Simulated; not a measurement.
# TiO₂ (P4_2/mnm): r²SCAN against PBEsol

```yaml
crystal:
  lattice:
    - [4.59694, 0.00000, 0.00000]
    - [0.00000, 4.59694, 0.00000]
    - [0.00000, 0.00000, 2.95354]
  atoms:
    - { symbol: Ti, position: [0.00000, 0.00000, 0.00000] }
    - { symbol: Ti, position: [0.50000, 0.50000, 0.50000] }
    - { symbol: O, position: [0.30463, 0.30463, 0.00000] }
    - { symbol: O, position: [0.19537, 0.80463, 0.50000] }
    - { symbol: O, position: [0.69537, 0.69537, 0.00000] }
    - { symbol: O, position: [0.80463, 0.19537, 0.50000] }
```

This cell (10.40 Å³ an atom) was relaxed by PAW under r²SCAN, and each functional gets its own cell relaxed so. Quantity: harmonic phonons by finite displacements (no LO-TO term; negative means unstable), on a 1×1×1 q mesh.

Runs: (1) r²SCAN, all-electron LAPW, scalar-relativistic; k mesh 4×4×6, fixed occupations, basis error target 1 meV/atom. (2) PBEsol, all-electron LAPW, scalar-relativistic; k mesh 4×4×6, fixed occupations, basis error target 1 meV/atom.

Under r²SCAN: highest mode = 811 cm⁻¹, lowest optical at Γ = 71.2 cm⁻¹.

Task: Which way does PBEsol move the volume, and by how much?

Result: a = 4.591, c = 2.939 Å, 10.33 Å³ an atom: 0.7 % smaller.

Task: What does PBEsol give for these quantities?

Result: 

| quantity | r²SCAN | PBEsol | change |
| --- | --- | --- | --- |
| highest mode | 811 cm⁻¹ | 795 cm⁻¹ | -2 % |
| lowest optical at Γ | 71.2 cm⁻¹ | 40.5 cm⁻¹ | -43 % |

Known limits: zone-boundary modes aren't tested.

Wall-clock times, where recorded: r2SCAN phonon run, 2.8 min on 2 threads of Intel Xeon Platinum 8488C (Sapphire Rapids); PBEsol phonon run, 9.5 min on 2 threads of AMD EPYC 7571. Launch command: `dft run input.yaml --threads 2 --pin off --max-ram 6144MiB --backend cpu --events-out ev --progress --plain --runs-dir out`. Each time covers all that its run computed. The hosts were shared with other jobs. The program was a development build.
